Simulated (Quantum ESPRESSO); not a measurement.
Slab: PdPt, a slab with vacuum.

```
CELL_PARAMETERS angstrom
2.76680 0.00000 0.00000
-1.38340 2.39612 0.00000
0.00000 0.00000 26.40092
ATOMIC_POSITIONS crystal
Pt 0.33333 0.66667 0.28408
Pd 0.66667 0.33333 0.37045
Pt 0.00000 0.00000 0.45682
Pd 0.33333 0.66667 0.54318
Pt 0.66667 0.33333 0.62955
Pd 0.00000 0.00000 0.71592
```

A sound run:

* Program: Quantum ESPRESSO 7.5
* Task: work function
* Functional: PBE
* Potentials or basis: unnamed-code NC SR PBE
* Cutoff: 1143 eV
* Density cutoff: 4572 eV
* k mesh: 11 × 11 × 1
* Occupations: fermi-dirac, width 0.05 eV
* Spin: no spin polarisation

It gives largest force 0.250 eV/Å; band gap on the k mesh none (metal or under the smearing width).

Q: What do these careless settings give instead: cutoff 340 eV in place of 1143 eV; density cutoff 1374 eV in place of 4572 eV?

A: Largest force 0.596 eV/Å; band gap on the k mesh none (metal or under the smearing width). The run converged, but these numbers show the error of the settings and aren't properties of the slab.

Timing: of two timed runs behind this, the shorter took 3.1 min of wall time and the longer 16 min, on 2 MPI ranks of Arm Neoverse V2. The hosts were shared with other jobs.
